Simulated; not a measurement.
**Settings and field gradients in Ba3V2O8**

Cell: a COD entry.

Space group R-3m:H (No. 166); a = 5.7733, c = 21.3390 Å, γ = 120.00°.

```csv
site,Wyckoff,site symmetry,x,y,z
Ba1,3a,-3m,0.0000,0.0000,0.0000
Ba2,6c,3m,0.0000,0.0000,0.7949
V,6c,3m,0.0000,0.0000,0.4073
O6,18h,.m,0.3233,0.1616,0.4345
O12,6c,3m,0.0000,0.0000,0.3282
```

One atom of each set is listed; the run and its k-mesh use a cell of 13 atoms with edges of 7.86, 7.86, 7.86 Å.

Reference run. The numbers come from a DFT calculation (PBE, plane waves and PAW, scalar-relativistic, 420 eV cutoff, Γ-centred 5×5×5 k-points, Fermi–Dirac smearing 0.02 eV).

It gives V_zz (10²¹ V/m²) Ba1 -20.2 (η 0.00), O6 -1.81 (η 0.06), V -1.12 (η 0.00), among others. Each of these runs changes the input as listed (caps on SCF iterations aside):

A. hamiltonian.hubbard: not typed → {sites: [{species: V, l: d, u_eff: 5.0}], double_counting: amf}
B. basis.ecutwfc: not typed → 22.0 Ry

Task: Which of these changes matter for the gradients?

Result: 

| run | Ba1 V_zz (η) | O6 V_zz (η) | V V_zz (η) | largest change of a gradient tensor, all atoms | note |
| --- | --- | --- | --- | --- | --- |
| A | -20.1 (0.00) | -1.92 (0.36) | -1.21 (0.00) | 0.41 | converged |
| B | -20.0 (0.00) | -1.74 (0.05) | -1.03 (0.00) | 0.16 | converged; cutoff below the recommended one |

Run A moves them most, on O6 (V_zz from -1.81 to -1.92); against its own size the tensor moves most on O12 among sites above 0.3 (by 0.36, V_zz from 0.42 to 0.77).

On the reference run: The largest force is 0.7 eV/Å, so the atoms aren't at the calculated equilibrium and relaxing them would move these values. Without spin–orbit coupling (the program notes it for Ba) the gradients can shift by some per cent, and by up to a factor of two, as the program warns.

Cost: 3 timed runs behind this (inputs of 13 atoms) took 9 to 21 s of wall time each, on one thread of Intel Xeon 6975P-C (Granite Rapids). Launch command: `dft run input.yaml --threads 1 --pin off --max-ram 2560MiB --backend cpu --events-out ev --progress --plain --runs-dir out`. The hosts were shared, and the program was a development build.
